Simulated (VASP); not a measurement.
A run of VASP 6.6.1:

POSCAR

```
K2S
1.0
    0.0000000000      3.7069394613      3.7069394613
    3.7069394613      0.0000000000      3.7069394613
    3.7069394613      3.7069394613      0.0000000000
K S
2 1
Direct
    0.2500000000      0.2500000000      0.2500000000
    0.7500000000      0.7500000000      0.7500000000
    0.0000000000      0.0000000000      0.0000000000
```

File INCAR.step1:

```
ALGO = Normal
EDIFF = 1E-5
ENCUT = 520
GGA = PE
ISIF = 2
ISMEAR = -1
LASPH = True
LCHARG = False
LREAL = False
LWAVE = True
NELM = 60
PREC = Accurate
SIGMA = 0.05
```

The input INCAR.step2:

```
AEXX = 0.25
ALGO = Normal
EDIFF = 1E-7
ENCUT = 520
GGA = PE
HFSCREEN = 0.3
ISIF = 2
ISMEAR = -1
ISTART = 1
LASPH = True
LCHARG = False
LHFCALC = True
LREAL = False
LWAVE = False
NELM = 60
PREC = Accurate
PRECFOCK = Fast
SIGMA = 0.05
```

File KPOINTS:

```
k-points
0
Gamma
  3 3 3
```

Potentials or basis: VASP PAW PBE potentials, release 64 (K_sv, S).

Run with:

```bash
$ cat potpaw_PBE.64/K_sv/POTCAR potpaw_PBE.64/S/POTCAR > POTCAR
$ cp INCAR.step1 INCAR
$ mpirun -np 1 vasp_std > vasp.out
$ cp INCAR.step2 INCAR
$ mpirun -np 1 vasp_std > vasp.out
```

Hardware: 1 thread of Intel(R) Xeon(R) Platinum 8488C (Sapphire Rapids), with other jobs on the host.

**Question.** Estimate the wall time of this run.

**Answer.** Run time: 2.4 min on 1 thread of Intel(R) Xeon(R) Platinum 8488C (Sapphire Rapids) (shared host), peak memory 0.33 GiB. Counts: scf iterations 16, k points 4.
